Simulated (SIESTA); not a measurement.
Runs of SIESTA 5.4.2 on SnPt. It takes space group P6_3/mmc (No. 194, hexagonal). Conventional cell: a = 4.101 Å, b = 4.101 Å, c = 5.441 Å, α = 90.00°, β = 90.00°, γ = 120.00°. Around Pt (site symmetry -3m) lie 2 Pt at 2.72 Å and 6 Sn at 2.73 Å. Sn (site symmetry -6m2) has 6 Pt at 2.73 Å as nearest neighbours. 

```tsv
task	level	potentials or basis	cell	gap on the mesh (eV)	pressure (GPa)	V0 of scaled cells (Å³/atom)	B0 (GPa)
equation of state	LDA	PseudoDojo 0.4 standard (LDA files), DZP (energy shift 0.003 Ry; two zetas on semicore shells)	as given	-	-	(a)	157
band structure	LDA	PseudoDojo 0.4 standard (LDA files), DZP (energy shift 0.003 Ry; two zetas on semicore shells)	as given	none	(b)	-	-
equation of state	PBEsol	PseudoDojo 0.4 standard (PBEsol files), DZP (energy shift 0.003 Ry; two zetas on semicore shells)	as given	-	-	20.31	147
single point	PBEsol	PseudoDojo 0.4 standard (PBEsol files), DZP (energy shift 0.003 Ry; two zetas on semicore shells)	atoms moved at random, drawn with an rms of 0.05 Å	none	4.4	-	-
band structure	PBEsol	PseudoDojo 0.4 standard (PBEsol files), DZP (energy shift 0.003 Ry; two zetas on semicore shells)	as given	none	3.9	-	-
single point	PBEsol	PseudoDojo 0.4 standard (PBEsol files), DZP (energy shift 0.003 Ry; two zetas on semicore shells)	as given	none	3.9	-	-
```

Alike in all rows: no spin polarisation; k mesh 8 × 8 × 5; smearing fermi-dirac 0.05 eV; grid cutoff 800 Ry; energy shift 0.003 Ry.

Question: Estimate the missing entries.

Answer: (a) 19.86; (b) 0.4.

Caveats: short orbitals over semicore shells can move pressures by several GPa; the basis of atomic orbitals isn't converged, which shifts pressures, moduli and gaps; the cell was scaled at fixed shape and fractional positions, which overstates the stiffness of a crystal with free parameters, most of all of layers and chains (some runs); spin-orbit coupling is left out, which moves the levels of the heavy elements (some runs).

A k mesh can miss the band edges, and the runs leave out spin-orbit coupling on Pt, Sn.

A gap of «none» marks a metal or a gap under the smearing width.

Wall times with 4 atoms in the input: LDA band structure, 2.1 min; PBEsol band structure, 2.3 min; PBEsol single point (2 runs), 2.4 to 2.5 min each; PBEsol equation of state, 16 min; LDA equation of state, 17 min. They ran on one thread of various Arm Neoverse and Intel Xeon processors. Each time covers all that its run computed. The hosts were shared with other jobs.
